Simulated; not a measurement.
# Sensitivity of the gradients in H4OF2 to the input

Cell: a structure deposited in the COD, ions relaxed with PBE at fixed cell.

```cif
data_H4OF2
_symmetry_space_group_name_H-M 'P2_1/c'
_symmetry_Int_Tables_number 14
_cell_length_a 3.4710
_cell_length_b 6.0090
_cell_length_c 11.3700
_cell_angle_alpha 90.000
_cell_angle_beta 96.800
_cell_angle_gamma 90.000
loop_
_atom_site_label
_atom_site_type_symbol
_atom_site_symmetry_multiplicity
_atom_site_Wyckoff_symbol
_atom_site_fract_x
_atom_site_fract_y
_atom_site_fract_z
H1 H 4 e 0.0789 0.3511 0.3851
H5 H 4 e 0.2669 0.3059 0.0555
H9 H 4 e 0.3323 0.3970 0.1972
H13 H 4 e 0.5969 0.1845 0.1543
O O 4 e 0.4618 0.3324 0.1278
F21 F 4 e 0.1951 0.4868 0.3038
F25 F 4 e 0.9774 0.2508 0.4474
```

One atom of each set is listed.

Reference run. Method: Kohn–Sham DFT, PBE, plane waves and PAW, scalar-relativistic, 420 eV cutoff, Γ-centred 6×4×2 k-points, Fermi–Dirac smearing 0.02 eV.

Task: The input is changed as follows: `hamiltonian.xc`: pbe → r2scan; `accuracy`: not typed → medium. What happens to V_zz (10²¹ V/m²) and η?

Result: 

```
site  V_zz reference  η reference  V_zz changed  η changed
  H1            1.74         0.04          1.59       0.04
  H5            2.44         0.15          2.34       0.16
  H9            2.04         0.15          1.93       0.16
 H13            1.94         0.19          1.83       0.20
   O          -12.96         0.10        -13.17       0.10
 F21           -7.23         0.47         -7.08       0.49
 F25           15.83         0.30         16.12       0.28
```

The largest change of V_zz is on F25, from 15.83 to 16.12. In per cent, |V_zz| changes by -9 to -4 on H, +2 on O, -2 to +2 on F (all sites that start above 0.5). The cutoff that the program takes moves with it, from 420 to 500 eV. At these positions, which the reference run relaxed to, the changed run has forces up to 0.4 eV/Å, so its atoms aren't at their own equilibrium.

On the reference run: The entry's hydrogen positions were far off; the other atoms hardly move on relaxation.

Of two timed runs behind this (inputs of 28 atoms), the shorter took 66 s of wall time and the longer 3.1 min, on one thread of Arm Neoverse V2. Launch command: `dft run input.yaml --threads 1 --pin off --max-ram 3072MiB --backend cpu --events-out ev --progress --plain --runs-dir out`. The hosts were shared, and the program was a development build.
